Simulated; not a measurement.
**MnH2Cl2O: a series of runs**

Runs on MnH2Cl2O, each read by itself: gap and moments.

Program: an electronic-structure code. Level of theory: DFT, PAW plane waves, r2scan+U. These are calculated values, not measurements.

**1. Starting point**

The structure is orthorhombic, space group Pnma (No. 62). Conventional cell: a = 9.034 Å, b = 3.687 Å, c = 11.536 Å, α = 90.00°, β = 90.00°, γ = 90.00°. Mn (site symmetry m) is surrounded by 1 O at 2.08 Å and 5 Cl at 2.50 to 2.59 Å. Around H (site symmetry m) lie 1 O at 0.96 Å. Around Cl (site symmetry m) lie 2 H at 2.33 to 2.34 Å and 2 Mn at 2.50 Å. Cl (site symmetry m) is surrounded by 3 Mn at 2.57 to 2.59 Å. Around O (site symmetry m) lie 2 H at 0.96 Å.

As a file:

```cif
data_structure
_symmetry_space_group_name_H-M 'P 1'
_symmetry_Int_Tables_number 1
_cell_length_a 9.0345
_cell_length_b 3.6872
_cell_length_c 11.5356
_cell_angle_alpha 90.000
_cell_angle_beta 90.000
_cell_angle_gamma 90.000
_cell_volume 384.28
loop_
_atom_site_label
_atom_site_type_symbol
_atom_site_fract_x
_atom_site_fract_y
_atom_site_fract_z
_atom_site_occupancy
Mn1 Mn 0.18315 0.25000 0.48155 1
Mn2 Mn 0.31685 0.75000 0.98155 1
Mn3 Mn 0.68315 0.25000 0.01845 1
Mn4 Mn 0.81685 0.75000 0.51845 1
H1 H 0.31520 0.25000 0.26620 1
H2 H 0.18480 0.75000 0.76620 1
H3 H 0.81520 0.25000 0.23380 1
H4 H 0.68480 0.75000 0.73380 1
H5 H 0.44370 0.25000 0.35070 1
H6 H 0.05630 0.75000 0.85070 1
H7 H 0.94370 0.25000 0.14930 1
H8 H 0.55630 0.75000 0.64930 1
Cl1 Cl 0.31060 0.75000 0.58850 1
Cl2 Cl 0.18940 0.25000 0.08850 1
Cl3 Cl 0.81060 0.75000 0.91150 1
Cl4 Cl 0.68940 0.25000 0.41150 1
Cl5 Cl 0.03450 0.75000 0.37450 1
Cl6 Cl 0.46550 0.25000 0.87450 1
Cl7 Cl 0.53450 0.75000 0.12550 1
Cl8 Cl 0.96550 0.25000 0.62550 1
O1 O 0.33770 0.25000 0.34740 1
O2 O 0.16230 0.75000 0.84740 1
O3 O 0.83770 0.25000 0.15260 1
O4 O 0.66230 0.75000 0.65260 1
```

**2. A run**

input.yaml

```yaml
crystal:
  lattice:
    - [9.0345, 0.0, 0.0]
    - [0.0, 3.68721, 0.0]
    - [0.0, 0.0, 11.5356]
  atoms:
    - { symbol: Mn, position: [0.18315, 0.25, 0.48155], spin: 4.5 }
    - { symbol: Mn, position: [0.31685, 0.75, 0.98155], spin: 4.5 }
    - { symbol: Mn, position: [0.68315, 0.25, 0.01845], spin: 4.5 }
    - { symbol: Mn, position: [0.81685, 0.75, 0.51845], spin: 4.5 }
    - { symbol: H, position: [0.3152, 0.25, 0.2662] }
    - { symbol: H, position: [0.1848, 0.75, 0.7662] }
    - { symbol: H, position: [0.8152, 0.25, 0.2338] }
    - { symbol: H, position: [0.6848, 0.75, 0.7338] }
    - { symbol: H, position: [0.4437, 0.25, 0.3507] }
    - { symbol: H, position: [0.0563, 0.75, 0.8507] }
    - { symbol: H, position: [0.9437, 0.25, 0.1493] }
    - { symbol: H, position: [0.5563, 0.75, 0.6493] }
    - { symbol: Cl, position: [0.3106, 0.75, 0.5885] }
    - { symbol: Cl, position: [0.1894, 0.25, 0.0885] }
    - { symbol: Cl, position: [0.8106, 0.75, 0.9115] }
    - { symbol: Cl, position: [0.6894, 0.25, 0.4115] }
    - { symbol: Cl, position: [0.0345, 0.75, 0.3745] }
    - { symbol: Cl, position: [0.4655, 0.25, 0.8745] }
    - { symbol: Cl, position: [0.5345, 0.75, 0.1255] }
    - { symbol: Cl, position: [0.9655, 0.25, 0.6255] }
    - { symbol: O, position: [0.3377, 0.25, 0.3474] }
    - { symbol: O, position: [0.1623, 0.75, 0.8474] }
    - { symbol: O, position: [0.8377, 0.25, 0.1526] }
    - { symbol: O, position: [0.6623, 0.75, 0.6526] }
  symmetry: { tolerance: 0.0003 }
hamiltonian:
  xc: r2scan
  pseudopotentials: { kind: paw, paw: { folder: soft_1 } }
  hubbard: { sites: [{ species: Mn, l: d, u_eff: 2.7 }] }
basis:
  ecutwfc: 500
magnetization:
  spin_polarized: true
scf:
  occupations: { method: fermi_dirac, width: 0.05 }
kpoints:
  mp_grid: { grid: [3, 7, 2], shift: [0, 0, 0] }
output:
  forces: true
  stress: true
  eigenvalues: true
```

Run with:

```bash
$ dft run input.yaml --threads 6 --pin off --max-ram 14336MiB --backend cpu --events-out ev --progress --plain --runs-dir out
```

What it wrote, cut to the lines that bear on the results:

```text
Warning: RAYON_NUM_THREADS=6 ignored (pool sized by the plan → 6); use --threads N
Mn: projections on atomic orbitals take those of the free atom [Ne] 3s2 3p6 3d5 4s2, of charge +0.00 (hamiltonian.pseudopotentials.projection_atoms); the dataset's partial waves leave at most 9.1e-7 of an orbital's norm unspanned inside its sphere
H: projections on atomic orbitals take those of the free atom 1s1, of charge +0.00 (hamiltonian.pseudopotentials.projection_atoms); the dataset's partial waves leave at most 1.0e-11 of an orbital's norm unspanned inside its sphere
Cl: projections on atomic orbitals take those of the free atom [Ne] 3s2 3p5, of charge +0.00 (hamiltonian.pseudopotentials.projection_atoms); the dataset's partial waves leave at most 1.3e-7 of an orbital's norm unspanned inside its sphere
O: projections on atomic orbitals take those of the free atom [He] 2s2 2p4, of charge +0.00 (hamiltonian.pseudopotentials.projection_atoms); the dataset's partial waves leave at most 1.9e-8 of an orbital's norm unspanned inside its sphere
[...]
Pseudopotentials: kind: paw
Pseudopotential: Mn, paw, valence charge 15, recommended cutoff 500 eV (meta_gga), <dir>
Pseudopotential: H, paw, valence charge 1, recommended cutoff 500 eV (meta_gga), <dir>
Pseudopotential: Cl, paw, valence charge 7, recommended cutoff 500 eV (meta_gga), <dir>
Pseudopotential: O, paw, valence charge 6, recommended cutoff 500 eV (meta_gga), <dir>
Functional definition: r2SCAN
[...]
SCF iter  16: F=-26706.568349 eV  HF=-26706.568349 eV  |F-HF|=5.66e-8  |Δ(HF+E_count)|=   2.75e-7  Δρ=2.20e-6 (↑1.84e-6 ↓2.20e-6)  dr2=7.27e-8  dr2_τ=5.59e-10  dr2_m=2.20e-9  M=20.000 μB ∫|m|=20.016 μB  ethr=6.76e-11  ⟨swp⟩=15.0  Hψ=22479  notcnv=0
[...]
this state was not tested for a lower state beside it, because the mixer in use, unlike msr1, does not test its closes by its own steps (another_mixer; see scf.mixing.algorithm and scf.lower_state_search)
SCF converged after 16 iterations
Magnetization: 20.0000 μB (84.0000 up, 64.0000 down)
Absolute magnetization: 20.0162 μB (∫|ρ↑−ρ↓|, with the PAW one-centre terms)
Spin contamination: 0.0257 ħ² per cell (⟨S²⟩ above its minimum at these occupations)
[...]
Free energy (F): -26706.568349 eV
[...]
E sigma→0 (E₀):  -26706.568349 eV
Fermi energy:    4.601860 eV
[...]
--- Forces (eV/Å), atoms counted from 1 ---
  atom   1  Mn    -0.17095317     0.00000000     0.13215767
  atom   2  Mn     0.17095317     0.00000000     0.13215767
  atom   3  Mn    -0.17095317     0.00000000    -0.13215767
  atom   4  Mn     0.17095317     0.00000000    -0.13215767
  atom   5  H     -0.45838548     0.00000000    -0.59586152
  atom   6  H      0.45838548     0.00000000    -0.59586152
  atom   7  H     -0.45838548     0.00000000     0.59586152
  atom   8  H      0.45838548     0.00000000     0.59586152
[...]
--- Stress (GPa, compression-positive) ---
        2.076540       0.000000       0.000000
        0.000000       0.989778       0.000000
        0.000000       0.000000       2.072028
  P = ⅓ Tr σ = 1.7128 GPa (17.128 kbar)
--- Band table (eV; the first three rows and the last of 32) ---
[...]
Occupation matrices written to <dir>
```

It took 21 s on 6 threads of AMD EPYC 9R45 (Zen 5), shared host; peak memory 3.5 GiB.

**3. A run**

Changes to input.yaml since step 2:

```diff
@@ -8,4 +8,4 @@
     - { symbol: Mn, position: [0.31685, 0.75, 0.98155], spin: 4.5 }
-    - { symbol: Mn, position: [0.68315, 0.25, 0.01845], spin: 4.5 }
-    - { symbol: Mn, position: [0.81685, 0.75, 0.51845], spin: 4.5 }
+    - { symbol: Mn, position: [0.68315, 0.25, 0.01845], spin: -4.5 }
+    - { symbol: Mn, position: [0.81685, 0.75, 0.51845], spin: -4.5 }
     - { symbol: H, position: [0.3152, 0.25, 0.2662] }
```

Run with:

```bash
$ dft run input.yaml --threads 6 --pin off --max-ram 14336MiB --backend cpu --events-out ev --progress --plain --runs-dir out
```

What it wrote, cut to the lines that bear on the results:

```text
Warning: RAYON_NUM_THREADS=6 ignored (pool sized by the plan → 6); use --threads N
Mn: projections on atomic orbitals take those of the free atom [Ne] 3s2 3p6 3d5 4s2, of charge +0.00 (hamiltonian.pseudopotentials.projection_atoms); the dataset's partial waves leave at most 9.1e-7 of an orbital's norm unspanned inside its sphere
H: projections on atomic orbitals take those of the free atom 1s1, of charge +0.00 (hamiltonian.pseudopotentials.projection_atoms); the dataset's partial waves leave at most 1.0e-11 of an orbital's norm unspanned inside its sphere
Cl: projections on atomic orbitals take those of the free atom [Ne] 3s2 3p5, of charge +0.00 (hamiltonian.pseudopotentials.projection_atoms); the dataset's partial waves leave at most 1.3e-7 of an orbital's norm unspanned inside its sphere
[...]
Absolute magnetization: 19.8072 μB (∫|ρ↑−ρ↓|, with the PAW one-centre terms)
Spin contamination: 10.0203 ħ² per cell (⟨S²⟩ above its minimum at these occupations)
[...]
Free energy (F): -26706.557884 eV
[...]
E sigma→0 (E₀):  -26706.557884 eV
Fermi energy:    4.649575 eV
[...]
--- Forces (eV/Å), atoms counted from 1 ---
  atom   1  Mn    -0.16847204     0.00000000     0.13238919
  atom   2  Mn     0.16847204     0.00000000     0.13238919
  atom   3  Mn    -0.16847275     0.00000000    -0.13238974
  atom   4  Mn     0.16847275     0.00000000    -0.13238974
  atom   5  H     -0.45815986     0.00000000    -0.59600690
  atom   6  H      0.45815986     0.00000000    -0.59600690
  atom   7  H     -0.45815906     0.00000000     0.59600502
  atom   8  H      0.45815906     0.00000000     0.59600502
[...]
--- Stress (GPa, compression-positive) ---
        2.080880       0.000000       0.000000
        0.000000       0.979988       0.000000
        0.000000       0.000000       2.076459
  P = ⅓ Tr σ = 1.7124 GPa (17.124 kbar)
--- Band table (eV; the first three rows and the last of 32) ---
[...]
Occupation matrices written to <dir>
```

Wall time 30 s (6 threads of AMD EPYC 9R45 (Zen 5), shared host); peak memory 3.3 GiB.

**4. A run**

Changes to input.yaml since step 3:

```diff
@@ -7,4 +7,4 @@
     - { symbol: Mn, position: [0.18315, 0.25, 0.48155], spin: 4.5 }
-    - { symbol: Mn, position: [0.31685, 0.75, 0.98155], spin: 4.5 }
-    - { symbol: Mn, position: [0.68315, 0.25, 0.01845], spin: -4.5 }
+    - { symbol: Mn, position: [0.31685, 0.75, 0.98155], spin: -4.5 }
+    - { symbol: Mn, position: [0.68315, 0.25, 0.01845], spin: 4.5 }
     - { symbol: Mn, position: [0.81685, 0.75, 0.51845], spin: -4.5 }
```

Run with:

```bash
$ dft run input.yaml --threads 6 --pin off --max-ram 14336MiB --backend cpu --events-out ev --progress --plain --runs-dir out
```

What it wrote, cut to the lines that bear on the results:

```text
Warning: RAYON_NUM_THREADS=6 ignored (pool sized by the plan → 6); use --threads N
Mn: projections on atomic orbitals take those of the free atom [Ne] 3s2 3p6 3d5 4s2, of charge +0.00 (hamiltonian.pseudopotentials.projection_atoms); the dataset's partial waves leave at most 9.1e-7 of an orbital's norm unspanned inside its sphere
H: projections on atomic orbitals take those of the free atom 1s1, of charge +0.00 (hamiltonian.pseudopotentials.projection_atoms); the dataset's partial waves leave at most 1.0e-11 of an orbital's norm unspanned inside its sphere
Cl: projections on atomic orbitals take those of the free atom [Ne] 3s2 3p5, of charge +0.00 (hamiltonian.pseudopotentials.projection_atoms); the dataset's partial waves leave at most 1.3e-7 of an orbital's norm unspanned inside its sphere
[...]
Absolute magnetization: 19.8162 μB (∫|ρ↑−ρ↓|, with the PAW one-centre terms)
Spin contamination: 10.0205 ħ² per cell (⟨S²⟩ above its minimum at these occupations)
[...]
Free energy (F): -26706.557188 eV
[...]
E sigma→0 (E₀):  -26706.557188 eV
Fermi energy:    4.647669 eV
[...]
--- Forces (eV/Å), atoms counted from 1 ---
  atom   1  Mn    -0.16857585    -0.00000000     0.13260367
  atom   2  Mn     0.16857553     0.00000000     0.13260316
  atom   3  Mn    -0.16857585    -0.00000000    -0.13260367
  atom   4  Mn     0.16857553     0.00000000    -0.13260316
  atom   5  H     -0.45825223     0.00000000    -0.59591888
  atom   6  H      0.45825216     0.00000000    -0.59591724
  atom   7  H     -0.45825223     0.00000000     0.59591888
  atom   8  H      0.45825216     0.00000000     0.59591724
[...]
--- Stress (GPa, compression-positive) ---
        2.080768       0.000000       0.000000
        0.000000       0.982580       0.000000
        0.000000       0.000000       2.080406
  P = ⅓ Tr σ = 1.7146 GPa (17.146 kbar)
--- Band table (eV; the first three rows and the last of 32) ---
[...]
Occupation matrices written to <dir>
```

Wall time 31 s (6 threads of AMD EPYC 9R45 (Zen 5), shared host); peak memory 3.2 GiB.

**5. A run**

Changes to input.yaml since step 4:

```diff
@@ -8,4 +8,4 @@
     - { symbol: Mn, position: [0.31685, 0.75, 0.98155], spin: -4.5 }
-    - { symbol: Mn, position: [0.68315, 0.25, 0.01845], spin: 4.5 }
-    - { symbol: Mn, position: [0.81685, 0.75, 0.51845], spin: -4.5 }
+    - { symbol: Mn, position: [0.68315, 0.25, 0.01845], spin: -4.5 }
+    - { symbol: Mn, position: [0.81685, 0.75, 0.51845], spin: 4.5 }
     - { symbol: H, position: [0.3152, 0.25, 0.2662] }
```

Run with:

```bash
$ dft run input.yaml --threads 6 --pin off --max-ram 14336MiB --backend cpu --events-out ev --progress --plain --runs-dir out
```

What it wrote, cut to the lines that bear on the results:

```text
Warning: RAYON_NUM_THREADS=6 ignored (pool sized by the plan → 6); use --threads N
Mn: projections on atomic orbitals take those of the free atom [Ne] 3s2 3p6 3d5 4s2, of charge +0.00 (hamiltonian.pseudopotentials.projection_atoms); the dataset's partial waves leave at most 9.1e-7 of an orbital's norm unspanned inside its sphere
H: projections on atomic orbitals take those of the free atom 1s1, of charge +0.00 (hamiltonian.pseudopotentials.projection_atoms); the dataset's partial waves leave at most 1.0e-11 of an orbital's norm unspanned inside its sphere
Cl: projections on atomic orbitals take those of the free atom [Ne] 3s2 3p5, of charge +0.00 (hamiltonian.pseudopotentials.projection_atoms); the dataset's partial waves leave at most 1.3e-7 of an orbital's norm unspanned inside its sphere
[...]
Absolute magnetization: 19.9807 μB (∫|ρ↑−ρ↓|, with the PAW one-centre terms)
Spin contamination: 10.0249 ħ² per cell (⟨S²⟩ above its minimum at these occupations)
[...]
Free energy (F): -26706.569511 eV
[...]
E sigma→0 (E₀):  -26706.569511 eV
Fermi energy:    4.628213 eV
[...]
--- Forces (eV/Å), atoms counted from 1 ---
  atom   1  Mn    -0.17101460     0.00000000     0.13213797
  atom   2  Mn     0.17101449     0.00000000     0.13213807
  atom   3  Mn    -0.17101449     0.00000000    -0.13213807
  atom   4  Mn     0.17101460     0.00000000    -0.13213797
  atom   5  H     -0.45839598     0.00000000    -0.59628948
  atom   6  H      0.45839484     0.00000000    -0.59628324
  atom   7  H     -0.45839484     0.00000000     0.59628324
  atom   8  H      0.45839598     0.00000000     0.59628948
[...]
--- Stress (GPa, compression-positive) ---
        2.072072       0.000000       0.000003
        0.000000       0.984352       0.000000
        0.000003       0.000000       2.069779
  P = ⅓ Tr σ = 1.7087 GPa (17.087 kbar)
--- Band table (eV; the first three rows and the last of 32) ---
[...]
Occupation matrices written to <dir>
```

Wall time 25 s (6 threads of AMD EPYC 9R45 (Zen 5), shared host); peak memory 3.6 GiB.

**6. A run**

Changes to input.yaml since step 5:

```diff
@@ -7,5 +7,5 @@
     - { symbol: Mn, position: [0.18315, 0.25, 0.48155], spin: 4.5 }
-    - { symbol: Mn, position: [0.31685, 0.75, 0.98155], spin: -4.5 }
-    - { symbol: Mn, position: [0.68315, 0.25, 0.01845], spin: -4.5 }
-    - { symbol: Mn, position: [0.81685, 0.75, 0.51845], spin: 4.5 }
+    - { symbol: Mn, position: [0.31685, 0.75, 0.98155], spin: 4.5 }
+    - { symbol: Mn, position: [0.68315, 0.25, 0.01845], spin: 4.5 }
+    - { symbol: Mn, position: [0.81685, 0.75, 0.51845], spin: -4.5 }
     - { symbol: H, position: [0.3152, 0.25, 0.2662] }
```

Run with:

```bash
$ dft run input.yaml --threads 6 --pin off --max-ram 14336MiB --backend cpu --events-out ev --progress --plain --runs-dir out
```

What it wrote, cut to the lines that bear on the results:

```text
Warning: RAYON_NUM_THREADS=6 ignored (pool sized by the plan → 6); use --threads N
Mn: projections on atomic orbitals take those of the free atom [Ne] 3s2 3p6 3d5 4s2, of charge +0.00 (hamiltonian.pseudopotentials.projection_atoms); the dataset's partial waves leave at most 9.1e-7 of an orbital's norm unspanned inside its sphere
H: projections on atomic orbitals take those of the free atom 1s1, of charge +0.00 (hamiltonian.pseudopotentials.projection_atoms); the dataset's partial waves leave at most 1.0e-11 of an orbital's norm unspanned inside its sphere
Cl: projections on atomic orbitals take those of the free atom [Ne] 3s2 3p5, of charge +0.00 (hamiltonian.pseudopotentials.projection_atoms); the dataset's partial waves leave at most 1.3e-7 of an orbital's norm unspanned inside its sphere
[...]
Absolute magnetization: 19.9053 μB (∫|ρ↑−ρ↓|, with the PAW one-centre terms)
Spin contamination: 5.0229 ħ² per cell (⟨S²⟩ above its minimum at these occupations)
[...]
Free energy (F): -26706.563233 eV
[...]
E sigma→0 (E₀):  -26706.563233 eV
Fermi energy:    4.627575 eV
[...]
--- Forces (eV/Å), atoms counted from 1 ---
  atom   1  Mn    -0.16840163     0.00000000     0.13237057
  atom   2  Mn     0.17095041     0.00000000     0.13213332
  atom   3  Mn    -0.17095389     0.00000000    -0.13237875
  atom   4  Mn     0.16868787     0.00000000    -0.13234894
  atom   5  H     -0.45834010     0.00000000    -0.59600634
  atom   6  H      0.45817515     0.00000000    -0.59589351
  atom   7  H     -0.45831214     0.00000000     0.59577382
  atom   8  H      0.45836720     0.00000000     0.59651454
[...]
--- Stress (GPa, compression-positive) ---
        2.077586       0.000000      -0.006575
        0.000000       0.984185       0.000000
       -0.006575       0.000000       2.074681
  P = ⅓ Tr σ = 1.7122 GPa (17.122 kbar)
--- Band table (eV; the first three rows and the last of 32) ---
[...]
Occupation matrices written to <dir>
```

It took 38 s on 6 threads of AMD EPYC 9R45 (Zen 5), shared host; peak memory 3.2 GiB.

**7. Results**

| step | level | volume (Å³/atom) | pressure (GPa) | gap on the mesh (eV) | largest spin moment (μB) | time |
| --- | --- | --- | --- | --- | --- | --- |
| 2 | DFT, PAW plane waves, r2scan+U | 16.011 | 1.7 | 4.50 | 4.18 | 21 s |
| 3 | DFT, PAW plane waves, r2scan+U | 16.011 | 1.7 | 4.81 | 4.18 | 30 s |
| 4 | DFT, PAW plane waves, r2scan+U | 16.011 | 1.7 | 4.83 | 4.18 | 31 s |
| 5 | DFT, PAW plane waves, r2scan+U | 16.011 | 1.7 | 4.67 | 4.18 | 25 s |
| 6 | DFT, PAW plane waves, r2scan+U | 16.011 | 1.7 | 4.63 | 4.18 | 38 s |

Each row holds for the state that its run reached, which need not be the ground state, so the rows aren't joined into a trend here.
